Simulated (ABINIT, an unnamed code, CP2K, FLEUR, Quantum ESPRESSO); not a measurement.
# MnBr2: programs and potentials compared

```xyz
3
Lattice="3.8200 0.0000 0.0000 -1.9100 3.3082 0.0000 0.0000 0.0000 6.1900" Properties=species:S:1:pos:R:3 pbc="T T T"
Br    1.9100    1.1027    4.6425
Br    0.0000    2.2055    1.5475
Mn    0.0000    0.0000    0.0000
```

Alike in all runs: task band structure; functional LDA; k mesh 8 × 8 × 5; occupations fermi-dirac, width 0.05 eV; collinear spin, ferromagnetic start; no spin-orbit coupling. LDA stands for any of its common fits. Pressure is positive in compression and, in plane waves, holds the error of the finite cutoff.

```tsv
program and potentials	plane-wave cutoff (eV)	notes	pressure (GPa)	net moment per atom (μB)	largest force (eV/Å)
CP2K, GTH_POTENTIALS Br GTH-PADE-q7, Mn GTH-PADE-q15; TZVP-MOLOPT-PBE-GTH, TZVP-MOLOPT-SR-GTH basis	-	atomic basis	-3.34	1.67	0.518
Quantum ESPRESSO, GBRV 1.5 LDA	612	-	-3.60	1.67	0.539
unnamed code, all-electron LAPW, scalar-relativistic	-	-	-3.52	1.67	0.546
ABINIT, JTH PAW LDA v2.0	707	-	-3.47	1.67	0.533
FLEUR, all-electron, FLAPW	-	-	-	1.67	-
```

Force on atom 1 (Br), eV/Å:

| program and potentials | x | y | z |
| --- | --- | --- | --- |
| CP2K, GTH_POTENTIALS Br GTH-PADE-q7, Mn GTH-PADE-q15; TZVP-MOLOPT-PBE-GTH, TZVP-MOLOPT-SR-GTH basis | 0.000 | 0.000 | 0.518 |
| Quantum ESPRESSO, GBRV 1.5 LDA | 0.000 | 0.000 | 0.539 |
| unnamed code, all-electron LAPW, scalar-relativistic | 0.000 | 0.000 | 0.546 |
| ABINIT, JTH PAW LDA v2.0 | 0.000 | 0.000 | 0.533 |

The pressure spans -3.60 (Quantum ESPRESSO, GBRV 1.5 LDA) to -3.34 GPa (CP2K, GTH_POTENTIALS Br GTH-PADE-q7, Mn GTH-PADE-q15; TZVP-MOLOPT-PBE-GTH, TZVP-MOLOPT-SR-GTH basis), with all-electron results at -3.52. All agree on the net moment per atom. The state is the one that the start led to, which needn't be the lowest. The atoms of the given cell lie far from their minimum at this level. Rows in atomic bases carry the error of their basis and grid, which can be large.

Differences between rows come from potentials, basis sets and numerical settings, since the functional is the same but for its coding. Runs on potential files found faulty are left out.

Wall-clock times with 3 atoms in the input: LDA band structure in the unnamed code, 16 s on 4 threads. The hosts were shared, and the unnamed code was a development build. The version of Quantum ESPRESSO was 7.5.
